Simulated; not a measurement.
Clean, relaxed (111) slab of ZrN (Fm-3m (No. 225)), 6 planes, outer planes Zr (top) and N (bottom):

```yaml
crystal:
  lattice:
    - [6.44759, 0.00000, 0.00000]
    - [-3.22380, 5.58378, 0.00000]
    - [0.00000, 0.00000, 22.58055]
  atoms:
    - { symbol: N, position: [0.16667, 0.33333, 0.35429] }
    - { symbol: N, position: [0.16667, 0.83333, 0.35429] }
    - { symbol: N, position: [0.66667, 0.33333, 0.35429] }
    - { symbol: N, position: [0.66667, 0.83333, 0.35429] }
    - { symbol: Zr, position: [0.33333, 0.16667, 0.41257] }
    - { symbol: Zr, position: [0.33333, 0.66667, 0.41257] }
    - { symbol: Zr, position: [0.83333, 0.16667, 0.41257] }
    - { symbol: Zr, position: [0.83333, 0.66667, 0.41257] }
    - { symbol: N, position: [0.50000, 0.50000, 0.47086] }
    - { symbol: N, position: [0.50000, 0.00000, 0.47086] }
    - { symbol: N, position: [0.00000, 0.50000, 0.47086] }
    - { symbol: N, position: [0.00000, 0.00000, 0.47086] }
    - { symbol: Zr, position: [0.66667, 0.33333, 0.53124] }
    - { symbol: Zr, position: [0.66667, 0.83333, 0.53124] }
    - { symbol: Zr, position: [0.16667, 0.33333, 0.53124] }
    - { symbol: Zr, position: [0.16667, 0.83333, 0.53124] }
    - { symbol: N, position: [0.83333, 0.66667, 0.58807] }
    - { symbol: N, position: [0.83333, 0.16667, 0.58807] }
    - { symbol: N, position: [0.33333, 0.66667, 0.58807] }
    - { symbol: N, position: [0.33333, 0.16667, 0.58807] }
    - { symbol: Zr, position: [0.00000, 0.50000, 0.64493] }
    - { symbol: Zr, position: [0.00000, 0.00000, 0.64493] }
    - { symbol: Zr, position: [0.50000, 0.50000, 0.64493] }
    - { symbol: Zr, position: [0.50000, 0.00000, 0.64493] }
```

Level of theory: DFT PBE+D3(BJ), scalar-relativistic, plane waves, PAW. Settings: cutoff 420 eV, Γ-centred mesh 4×4×1 on the computed 24-atom cell, Gaussian smearing of 0.10 eV; no spin polarisation. The cell repeats along c with a dipole correction in the vacuum.

Molecules are relaxed on the top face of this slab, one a cell, from one to three starts each, in surface cells of the areas given, and the lowest end is kept. E_ads counts from the clean slab and the free molecule (negative is bound; no zero-point or thermal terms).

```json
{"molecule": "CO", "E_ads (eV)": "-3.41", "end": "whole", "shortest contact (Å)": "C–Zr 2.12", "cell (Å²)": "36"}
{"molecule": "H2O", "E_ads (eV)": "-0.90", "end": "whole", "shortest contact (Å)": "O–Zr 2.33", "cell (Å²)": "36"}
```

Q: What do you expect for HCOOH, with a cell of 36 Å²?

A: E_ads = -2.73 eV; it stays whole, with the shortest contact O–Zr 2.08 Å.

This ideal cut is polar: the work functions of its two faces differ by 3.8 eV. Real polar faces reconstruct or get covered, and then bind electron donors or acceptors far more weakly.

Wall time of the runs, where recorded: PBE+D3(BJ) cell relaxation (2 atoms), 3.6 s; PBE+D3(BJ) single point (9 runs, 2 to 29 atoms), 2.3 to 53 s each; PBE+D3(BJ) relaxation (7 runs, 24 to 29 atoms), 73 s to 28 min each. They ran on 4 threads of Arm Neoverse V1 or Intel Xeon Platinum 8488C (Sapphire Rapids). Launch command of the longest: `dft run input.yaml --threads 4 --pin off --max-ram 12288MiB --backend cpu --events-out ev --progress --plain --runs-dir out`. The times give a sense of scale, and aren't a controlled comparison. The hosts were shared with other jobs. The program was a development build.
